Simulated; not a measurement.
Input of a run:

input.yaml

```yaml
crystal:
  lattice:
    - [0.0, 2.9, 2.9]
    - [2.9, 0.0, 2.9]
    - [2.9, 2.9, 0.0]
  atoms:
    - { symbol: Sn, position: [0.5, 0.5, 0.5] }
    - { symbol: S, position: [0.0, 0.0, 0.0] }
kpoints:
  mp_grid: { grid: [8, 8, 8] }
scf:
  occupations: { method: fermi_dirac, width: 0.05 }
hamiltonian:
  xc: lda
  pseudopotentials: { kind: all_electron, lapw: { basis_error: 0.001 } }
output:
  forces: true
  stress: true
relax:
  f_tol: 0.01
  max_steps: 60
  cell: { p_target: 5.0 }
```

Potentials or basis: all-electron LAPW, scalar-relativistic.

Launch:

```console
$ dft run input.yaml --threads 1 --pin off --max-ram 3072MiB --backend cpu --events-out ev --progress --plain --runs-dir out
```

Task: What does it give for the space group after relaxing (to 0.05 Å)?

Result: Fm-3m (No. 225).

Task: What does it give for the relaxed cell?

Result: a = 3.935 Å, b = 3.935 Å, c = 3.935 Å, α = 60.00°, β = 60.00°, γ = 60.00°.

Task: Predict the band gap on the k mesh.

Result: 0.71 eV.

Task: What does it give for the relaxed volume?

Result: 21.54 Å³/atom.

The path:
```csv
step,energy change (eV),largest force (eV/Å),volume (Å³)
1,0.0000,0.0000,48.78
2,0.0556,0.0000,41.99
3,0.0075,0.0000,43.29
4,0.0135,0.0000,43.09
5,0.0135,0.0000,43.09
```

Caveat: spin-orbit coupling is left out, which moves the levels of the heavy elements. Zero-point motion and thermal expansion aren't in these numbers.

Run time: the LDA cell relaxation behind this (2 atoms in its input) took 18 s on one thread of Arm Neoverse V1, with a peak memory of 0.28 GiB. The host was shared, and the program was a development build.
